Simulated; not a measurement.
## LaGaO₃

Method: r²SCAN, scalar-relativistic; no spin polarisation; PAW, 500 eV, Γ-centred 4×4×4 mesh, 0.05 eV Gaussian smearing. The datasets are the program's generated set soft_2.

```
CELL_PARAMETERS angstrom
2.76534 1.59657 4.45065
-2.76534 1.59657 4.45065
0.00000 -3.19314 4.45065
ATOMIC_POSITIONS crystal
La 0.25000 0.25000 0.25000
La 0.75000 0.75000 0.75000
Ga 0.00000 0.00000 0.00000
Ga 0.50000 0.50000 0.50000
O 0.81106 0.68894 0.25000
O 0.25000 0.81106 0.68894
O 0.68894 0.25000 0.81106
O 0.18894 0.31106 0.75000
O 0.75000 0.18894 0.31106
O 0.31106 0.75000 0.18894
```

The chain of runs began from a cell as deposited in COD, expanded in volume.

Elastic constants come from the stress of slightly strained cells with relaxed atoms, in GPa, Voigt order xx, yy, zz, yz, xz, xy in the Cartesian frame of the vectors above.

```
316.6 145.5 107.1  25.5   0.0   0.0
145.5 316.6 107.1 -25.5   0.0   0.0
107.1 107.1 333.6   0.0   0.0   0.0
 25.5 -25.5   0.0  80.8   0.0   0.0
  0.0   0.0   0.0   0.0  80.8  25.5
  0.0   0.0   0.0   0.0  25.5  85.5
```

Question: Work out the Voigt, Reuss and Hill moduli.

Answer: Voigt: K = (C11 + C22 + C33 + 2(C12 + C13 + C23))/9 = 187 GPa, G = (C11 + C22 + C33 − C12 − C13 − C23 + 3(C44 + C55 + C66))/15 = 90 GPa. Reuss, from the compliances S = C⁻¹: K = 187 GPa, G = 81 GPa. Hill means: K = 187 GPa, G = 85 GPa.

Question: And Young's modulus, Poisson's ratio, Pugh's ratio and the anisotropy?

Answer: E = 9KG/(3K + G) = 223 GPa, ν = (3K − 2G)/(6K + 2G) = 0.30, K/G = 2.19 (over the 1.75 that Pugh's rule, made for metals, takes as the line between brittle and ductile), universal anisotropy index 5G_V/G_R + K_V/K_R − 6 = 0.55. The eigenvalues of C are 58, 68, 109, 184, 233, 562 GPa, all positive.

Question: What sound velocities and Debye temperature follow for a polycrystal?

Answer: With a density of 7.229 g/cm³ (mean mass 51.3 u, 11.79 Å³/atom), K = 187.3 and G = 85.5 GPa from the unrounded constants, v_l = √((K + 4G/3)/ρ) = 6460 m/s and v_t = √(G/ρ) = 3440 m/s. The mean [(1/v_l³ + 2/v_t³)/3]^(−1/3) is 3840 m/s, and θ_D = (ħ/k_B)(6π²/V)^(1/3) v_m ≈ 500 K, with V the volume an atom. This is the low-temperature, elastic estimate.

The equation of state, an independent route, gives B0 = 187 GPa; its match is the Reuss value, 187 GPa, which holds for uniform pressure.

It ran for 2.4 min on 4 threads of Intel(R) Xeon(R) 6975P-C (Granite Rapids) (shared host), peak memory 1.1 GiB.

 Spin–orbit coupling, which matters for such heavy elements, is left out.
